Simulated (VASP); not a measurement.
CaNi2:

```
Ni Ca
1.0
     0.00000    3.56266    3.56266
     3.56266    0.00000    3.56266
     3.56266    3.56266    0.00000
Ni Ca
4 2
Direct
  0.12500 0.12500 0.62500
  0.12500 0.62500 0.12500
  0.62500 0.12500 0.12500
  0.12500 0.12500 0.12500
  0.75000 0.75000 0.75000
  0.50000 0.50000 0.50000
```

The cell is a database's computed one.

| Quantity | Value |
| --- | --- |
| Program | VASP 6.6.1 |
| Task | relaxation of cell and atoms |
| Functional | PBE |
| Dispersion | TS |
| Potentials or basis | VASP PAW PBE potentials, release 64 (Ni, Ca_sv) |
| Cutoff | 600 eV |
| k mesh | 7 × 7 × 7 |
| Occupations | fermi-dirac, width 0.05 eV |
| Spin | collinear spin, ferromagnetic start |
| Starting moments | [1.0, 1.0, 1.0, 1.0, 0.0, 0.0] μB |

At the start: pressure -12.6 GPa; volume 15.07 Å³/atom.

Where does the relaxation end?

Over 17 steps the energy falls by 62.6 meV/atom and the volume is 13.67 Å³/atom (-9.3 %); space group Fd-3m (No. 227, to 0.05 Å); moment 0.00 μB per cell.

Step by step:
```tsv
step	energy change (eV)	largest force (eV/Å)	pressure (GPa)	volume (Å³)
1	0.0000	0.0000	-12.58	90.44
2	-0.1027	0.0000	15.41	75.82
3	-0.3754	0.0000	0.08	81.97
4	-0.3752	0.0000	-0.23	82.14
5	-0.3752	0.0000	-0.26	82.13
6	-0.3752	0.0000	-0.22	82.12
7	-0.3752	0.0000	-0.23	82.12
8	-0.3752	0.0000	-0.20	82.12
9	-0.3753	0.0000	-0.24	82.12
10	-0.3751	0.0000	-0.17	82.12
11	-0.3753	0.0000	-0.23	82.12
12	-0.3753	0.0000	-0.22	82.11
13	-0.3753	0.0000	-0.21	82.10
14	-0.3753	0.0000	-0.16	82.09
15	-0.3754	0.0000	-0.08	82.05
16	-0.3754	0.0000	0.07	81.97
17	-0.3754	0.0000	0.01	82.01
```

Final structure:
```
CELL_PARAMETERS angstrom
0.00000 3.44833 3.44833
3.44833 0.00000 3.44833
3.44833 3.44833 0.00000
ATOMIC_POSITIONS crystal
Ni 0.12500 0.12500 0.62500
Ni 0.12500 0.62500 0.12500
Ni 0.62500 0.12500 0.12500
Ni 0.12500 0.12500 0.12500
Ca 0.75000 0.75000 0.75000
Ca 0.50000 0.50000 0.50000
```

Caveat: atom-pairwise D2, TS and ULG terms overbind metals; pairwise dispersion overbinds metals, which lowers pressure and volume.

Timing: the VASP run behind this (6 atoms in its input) took 23 min of wall time on one MPI rank of Intel Xeon 6975P-C (Granite Rapids). The command was `mpirun -np 1 vasp_std > vasp.out`. The host was shared with other jobs, which can slow a run.
